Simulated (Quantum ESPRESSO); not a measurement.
## InRh under changes of volume

One of the cells (16.323 Å³/atom); the others are scaled copies at fixed shape and fractional positions:

```
In Rh
1.0
     3.19600    0.00000    0.00000
     0.00000    3.19600    0.00000
     0.00000    0.00000    3.19600
In Rh
1 1
Direct
  0.50000 0.50000 0.50000
  0.00000 0.00000 0.00000
```

```yaml
Program: Quantum ESPRESSO 7.5
Functional: LDA
Potentials_or_basis: GBRV 1.5 LDA
Cutoff: 762 eV
Density_cutoff: 6095 eV
k_mesh: 8 × 8 × 8
Occupations: fermi-dirac, width 0.05 eV
Spin: no spin polarisation
```

| volume (Å³/atom) | energy over the lowest point (meV/atom) | pressure (GPa) |
| --- | --- | --- |
| 15.343 | ? | ? |
| 15.670 | 0.00 | 0.8 |
| 15.996 | 1.92 | -3.0 |
| 16.323 | 11.19 | -6.4 |
| 16.649 | 26.88 | -9.3 |
| 16.976 | 48.15 | -11.9 |
| 17.302 | 74.38 | -14.2 |

Problem. What does the run at 15.343 Å³/atom give?

Solution. Energy over the lowest point 6.39 meV/atom; pressure 5.1 GPa.

Worked out: A Birch-Murnaghan fit of order 3 (a polynomial in V^(-2/3)) to the other rows has its minimum at 15.75 Å³/atom with B0 = V·E''(V) = 191 GPa and B' = 5.3. It gives 6.41 meV/atom at 15.343 Å³/atom, against the run's 6.39, and -dE/dV = 5.4 GPa, against 5.1.

Energies are extrapolated to zero smearing.

Cost: 7 timed runs behind this (LDA single point; inputs of 2 atoms) needed 8.5 to 9.8 s of wall time each (median 9.2 s), on 2 MPI ranks of Intel Xeon 6975P-C (Granite Rapids). Launch command: `OMP_NUM_THREADS=1 mpirun -n 2 pw.x -nk 2 -in pw.in > pw.out`. The hosts were shared with other jobs, which can slow a run.
